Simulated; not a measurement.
The system is CaIn2.

```
CELL_PARAMETERS angstrom
4.90335 0.00000 0.00000
-2.45168 4.24643 0.00000
0.00000 0.00000 7.81143
ATOMIC_POSITIONS crystal
In 0.66667 0.33333 0.04949
In 0.33333 0.66667 0.54949
In 0.66667 0.33333 0.45051
In 0.33333 0.66667 0.95051
Ca 0.00000 0.00000 0.25000
Ca 0.00000 0.00000 0.75000
```

The cell comes from a database or a generator and needn't be the stable form of this composition.

| Item | Value |
| --- | --- |
| Program | unnamed code |
| Task | single point |
| Functional | PBE |
| Potentials or basis | built-in PAW |
| Cutoff | 420 eV (not typed: the program's choice for these potentials) |
| k mesh | 6 × 6 × 4 |
| Occupations | fermi-dirac, width 0.05 eV |
| Spin | no spin polarisation |

On this cell: pressure 1.0 GPa; largest force 0.037 eV/Å; band gap on the k mesh none (metal or under the smearing width).

The same run follows on a disturbed copy (atoms moved at random, drawn with an rms of 0.05 Å):

```xyz
6
Lattice="4.9034 0.0000 0.0000 -2.4517 4.2464 0.0000 0.0000 0.0000 7.8114" Properties=species:S:1:pos:R:3 pbc="T T T"
In    2.4960    1.4135    0.4390
In   -0.0299    2.8146    4.2792
In    2.4778    1.3945    3.5092
In   -0.0500    2.8596    7.4376
Ca   -0.0483   -0.0447    1.9840
Ca   -0.0095   -0.0239    5.8594
```

Task: What does the disturbed cell give?

Result: The energy (extrapolated to zero smearing) moves by +8.4 meV/atom; pressure 1.1 GPa; largest force 0.534 eV/Å; band gap on the k mesh none (metal or under the smearing width).

Forces in eV/Å, atoms in the order of the input:
```
In  -0.483  0.024 -0.228
In   0.250 -0.016  0.062
In  -0.343 -0.021  0.162
In   0.412 -0.179  0.028
Ca   0.254  0.104 -0.087
Ca  -0.089  0.088  0.063
```

Stress tensor (GPa, compression positive):
```
 1.38  0.04  0.01
 0.04  1.56 -0.02
 0.01 -0.02  0.49
```

Of two timed runs behind this (PBE single point; inputs of 6 atoms), the shorter took 3.9 s of wall time and the longer 16 s, on 2 threads of AMD EPYC 7B13 (Zen 3). Launch command: `dft run input.yaml --threads 2 --pin off --max-ram 5120MiB --backend cpu --events-out ev --progress --plain --runs-dir out`. The hosts were shared, and the program was a development build.
